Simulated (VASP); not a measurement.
# LiC (strained database structure), PBE single-point calculation: VASP's output and the unnamed code's

POSCAR

```
Li C
 1.0000000000000000
    -1.8108172595000001    2.4109782413000000    2.6788736832000000
     1.8108172595000001   -2.4109782413000000    2.6788736832000000
     1.8108172595000001    2.4109782413000000   -2.6788736832000000
 Li  C
   2   2
Cartesian
 -0.0000000000000002  2.4109782413000000  1.2791397470893540
  1.8108172594999996 -0.0000000000000002  1.3997339361106462
 -0.0000000000000000  4.1972660772178054 -0.0000000000000002
 -0.0000000000000000  0.6246904053821948  0.0000000000000000
```

VASP ran with the recommended PBE PAW datasets (14 valence electrons in the cell).

From OUTCAR

```
k-points           NKPTS =     95   k-points in BZ     NKDIM =     95   number of bands    NBANDS=     15

   NELECT =      14.0000    total number of electrons

   dimension x,y,z NGX =    30 NGY =   30 NGZ =   30
   dimension x,y,z NGXF=    60 NGYF=   60 NGZF=   60

  energy-cutoff  :      520.00
  volume of cell :       46.78
      direct lattice vectors                 reciprocal lattice vectors
    -1.810817260  2.410978241  2.678873683     0.000000000  0.207384700  0.186645605
     1.810817260 -2.410978241  2.678873683     0.276118420  0.000000000  0.186645605
     1.810817260  2.410978241 -2.678873683     0.276118420  0.207384700  0.000000000

 k-points in reciprocal lattice and weights: KPOINTS created by Atomic Simulation Env
   0.00000000  0.00000000  0.00000000       0.002
   0.12500000  0.00000000  0.00000000       0.008
   0.25000000  0.00000000  0.00000000       0.008
   0.37500000  0.00000000  0.00000000       0.008
   0.50000000  0.00000000  0.00000000       0.004
   0.00000000  0.12500000  0.00000000       0.008
   0.12500000  0.12500000  0.00000000       0.016
   0.25000000  0.12500000  0.00000000       0.016
   ...

 E-fermi :   0.4353

 k-point     1 :       0.0000    0.0000    0.0000
  band No.  band energies     occupation
      1     -43.3536      2.00000
      2     -43.3083      2.00000
      3     -12.3462      2.00000
      4      -2.2915      2.00000
      5      -1.9538      2.00000
      6      -0.5083      2.00000
      7      -0.4102      2.00000
      8       3.2398      0.00000
      9       6.4145      0.00000
     10       7.6563      0.00000
     11       9.7272      0.00000
     12      10.2156      0.00000
     13      12.3853      0.00000
     14      12.7213      0.00000
     15      14.1984      0.00000

 k-point     2 :       0.1250    0.0000    0.0000
  band No.  band energies     occupation
      1     -43.3519      2.00000
      2     -43.3099      2.00000
      3     -12.3217      2.00000
      4      -2.8354      2.00000
      5      -1.5313      2.00000
      6      -0.5896      2.00000
      7      -0.4673      2.00000
      8       3.5989      0.00000
      9       6.3887      0.00000
     10       7.7773      0.00000
     11       9.4683      0.00000
     12      10.3130      0.00000
     13      12.3197      0.00000
     14      13.1884      0.00000
     15      13.5182      0.00000

 k-point     3 :       0.2500    0.0000    0.0000
  band No.  band energies     occupation
      1     -43.3472      2.00000
      2     -43.3142      2.00000
      3     -12.2610      2.00000
      4      -3.5057      2.00000
      5      -1.1615      2.00000
      6      -0.6967      2.00000
      7      -0.5985      2.00000
      8       4.3993      0.00000
      9       6.2834      0.00000
     10       8.0967      0.00000
     11       8.9999      0.00000
     12      10.8139      0.00000
     13      11.4705      0.00000
     14      13.5740      0.00000
     15      14.2013      0.00000

 k-point     4 :       0.3750    0.0000    0.0000
  band No.  band energies     occupation
      1     -43.3407      2.00000
      2     -43.3204      2.00000
      3     -12.1977      2.00000
      4      -3.9997      2.00000
      5      -1.0599      2.00000
      6      -0.7214      2.00000
      7      -0.6351      2.00000
      8       5.1388      0.00000
      9       6.1441      0.00000
     10       8.4098      0.00000
     11       8.6834      0.00000
     12      10.9535      0.00000
     13      11.7214      0.00000
     14      13.0689      0.00000
     15      14.8772      0.00000

 k-point     5 :       0.5000    0.0000    0.0000
  band No.  band energies     occupation
      1     -43.3362      2.00000
      2     -43.3246      2.00000
      3     -12.1706      2.00000
      4      -4.1805      2.00000
      5      -1.0674      2.00000
      6      -0.7701      2.00000
      7      -0.5676      2.00000
      8       5.4302      0.00000
      9       6.0819      0.00000
     10       8.4758      0.00000
     11       8.6021      0.00000
     12      11.1069      0.00000
     13      12.3348      0.00000
     14      12.3525      0.00000
     15      14.7854      0.00000

 k-point     6 :       0.0000    0.1250    0.0000
  band No.  band energies     occupation
      1     -43.3517      2.00000
      2     -43.3098      2.00000
      3     -12.3026      2.00000
      4      -2.3905      2.00000
      5      -2.0188      2.00000
      6      -0.6238      2.00000
      7      -0.5475      2.00000
      8       3.5060      0.00000
      9       6.0812      0.00000
     10       7.8555      0.00000
     11       9.6709      0.00000
     12      10.2002      0.00000
     13      12.7747      0.00000
     14      13.0986      0.00000
     15      13.8171      0.00000

 ...

  Total        0.0357682      0.9635573      0.0308579     -0.0000000      0.0000000      0.0000000
  in kB        1.2249772     32.9995491      1.0568112     -0.0000000      0.0000000      0.0000000
  external PRESSURE =      11.7604459 kB  Pullay stress =       0.0000000 kB

 POSITION                                       TOTAL-FORCE (eV/Angst)
 -----------------------------------------------------------------------------------
      0.00000      2.41098      1.27914        -0.000000      0.000000     -0.021802
      1.81082      0.00000      1.39973         0.000000     -0.000000      0.021802
      0.00000      4.19727      0.00000        -0.000000     -0.780290      0.000000
      0.00000      0.62469      0.00000         0.000000      0.780290      0.000000
 -----------------------------------------------------------------------------------
    total drift:                                0.000000      0.000000     -0.000000

  FREE ENERGIE OF THE ION-ELECTRON SYSTEM (eV)
  ---------------------------------------------------
  free  energy   TOTEN  =       -22.2624313659 eV

  energy  without entropy=      -22.2624313659  energy(sigma->0) =      -22.26243137
```

The two codes use different PAW datasets and cutoffs. VASP's cell holds 14 valence electrons and the unnamed code's 14. The unnamed code's stress includes a Pulay correction; VASP's doesn't.

Task: What does the unnamed code give for the same cell and level of theory?

Result: gap between bands v and c 3.34 eV; least direct gap 3.65 eV; pressure 1.1 GPa; largest force 0.66 eV/Å.

The unnamed code printed

```
SCF 1 converged in 6 iterations: F = -911.256081 eV  dr2 = 5.29e-10
  greatest PAW one-centre occupation: 1.000 electrons in one spin orbital (limit 2), on the Li atom at site 1 (counted from 0), in its partial waves of l = 0
NSCF: frozen V_eff on 9 k-points
SCF converged after 6 iterations
Free energy (F): -911.256081 eV
Harris-Foulkes:  -911.256081 eV  (|F-HF|=1.48e-9)
Internal energy: -911.256081 eV  (E = F + TS)
E sigma→0 (E₀):  -911.256081 eV
Fermi energy:    2.786865 eV
--- Per-component energies (eV) ---
  E_band       = -194.881024
  E_kinetic    = 218.373532
  E_local      = -532.620100  (includes V_loc(G=0)·N_el)
  E_nonlocal   = -9.826317
  E_hartree    = 156.262249
  E_xc         = -116.718311
  E_vxc        = -145.311308  (∫ρ·V_xc dr)
  E_paw        = -239.979698  (= ΣΔE_a)
  E_vpaw       = -38.021537  (= ΣTr[D̂ρ^β])
  E_aug_tail   = 0.000039  (compensation charges beyond the density's cutoff)
  E_ewald      = -386.747474
  E_smearing   = -0.000000  (= −TS)
  E_closure    = 0.000000  (closes the sum)
  Σ components = -911.256081   (vs F -911.256081, Δ=0.00e0)
--- Forces (eV/Å), atoms counted from 1 ---
  atom   1  Li     0.00000000     0.00000000    -0.02273007
  atom   2  Li    -0.00000000    -0.00000000     0.02273007
  atom   3  C      0.00000000    -0.65690539    -0.00000000
  atom   4  C     -0.00000000     0.65690539     0.00000000
  max |Σ_I F_I| component: 1.11e-16 eV/Å
--- Stress (GPa, compression-positive) ---
        0.177568       0.000000       0.000000
        0.000000       2.855070      -0.000000
        0.000000      -0.000000       0.156472
  P = ⅓ Tr σ = 1.0630 GPa (10.630 kbar)
--- Band table (eV; the first three rows and the last of 95) ---
  k-point 0: bands = ["-42.1218", "-42.0767", "-11.1182", "-1.0909", "-0.7487", "0.7039", "0.8026", "4.4489", "7.6216", "8.8597", "10.9372", "11.4318"]
  k-point 1: bands = ["-42.1204", "-42.0777", "-11.0732", "-1.5398", "-0.3087", "0.5052", "0.6208", "4.7816", "7.1024", "9.1320", "10.7062", "11.4638"]
  k-point 2: bands = ["-42.1170", "-42.0799", "-10.9611", "-1.9634", "-0.3085", "0.1064", "0.6221", "5.5451", "5.9297", "9.7617", "10.9888", "11.6697"]
  k-point 94: bands = ["-42.1049", "-42.0915", "-10.7990", "-2.8535", "-1.0198", "-0.0540", "0.2537", "8.3056", "8.8493", "8.8722", "10.5556", "12.9590"]
```

The PBE single point behind this (4 atoms in its input) took 75 s (wall time) on one MPI rank of Intel Xeon Platinum 8488C. Command: `mpirun -np 1 vasp_std`. The host was shared with other jobs.
